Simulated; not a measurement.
**TaC: stiffness from a series of strains**

```yaml
crystal:
  lattice:
    - [0.00000, 2.22700, 2.22700]
    - [2.22700, 0.00000, 2.22700]
    - [2.22700, 2.22700, 0.00000]
  atoms:
    - { symbol: Ta, position: [0.00000, 0.00000, 0.00000] }
    - { symbol: C, position: [0.50000, 0.50000, 0.50000] }
```

Atoms are numbered in the order listed.

The conventional cell has a = 4.454 Å, b = 4.454 Å, c = 4.454 Å, α = 90.00°, β = 90.00°, γ = 90.00°. Ta (atom 1) is surrounded by 6 C at 2.23 Å. C (atom 2) is surrounded by 6 Ta at 2.23 Å.

The geometry is COD entry 9008731, unchecked; take it as a test cell.

Spin polarisation is left out, and whether a magnetic state lies lower isn't shown here.

Spin–orbit coupling is left out, though it moves levels of the heavy atoms by tenths of an eV or more.

These are results of an electronic-structure code, DFT, PBEsol, all-electron LAPW, scalar-relativistic, not measurements.

Sampling and basis: a Γ-centred 13×13×13 k mesh, Fermi–Dirac smearing of 0.08 eV, basis error target 0.25 meV/atom, no spin polarisation.

The strain is applied along the Cartesian axes of the cell as listed (the other components stay zero). Fractional coordinates are held (clamped ions).

σ is the change of stress from the unstrained cell, whose pressure is -3.38 GPa (positive in compression); in σ tension is positive, so slopes are stress–strain coefficients at that pressure. In a metal the k mesh adds noise.

Only quantities that a quadratic follows smoothly over the whole series are listed; rougher ones are left out.

| εxx = εyy | σzz (GPa) | σxx (GPa) |
| --- | --- | --- |
| -0.0300 | -6.68 | -31.73 |
| -0.0200 | -4.29 | -19.91 |
| -0.0100 | -2.09 | -9.35 |
| 0.0000 | 0.00 | 0.00 |
| 0.0100 | 2.04 | 8.24 |
| 0.0300 | 6.15 | 21.67 |

(1) Fit the series and read off the stiffness at zero strain.

(2) One run, at εxx = εyy = 0.0200, is withheld. Predict its row.

Results:

(1) Least-squares fits y = p0 + p1 x + p2 x² to the rows give σzz (GPa): p1 = 212, p2 = -300; σxx (GPa): p1 = 888, p2 = -5600. So 2 C12 = 212 GPa and C11 + C12 = 888 GPa.

(2) The fits give 4.15, 15.55; the run gave 4.08, 15.44.

Timing: 7 timed runs behind this (inputs of 2 atoms) needed 25 to 54 s of wall time each (median 54 s), on one thread of Arm Neoverse V2 or Intel Xeon Platinum 8488C (Sapphire Rapids). Launch command: `dft run input.yaml --threads 1 --pin off --max-ram 3072MiB --backend cpu --events-out ev --progress --plain --runs-dir out`. The hosts were shared, so the times are rough. The program was a development build.
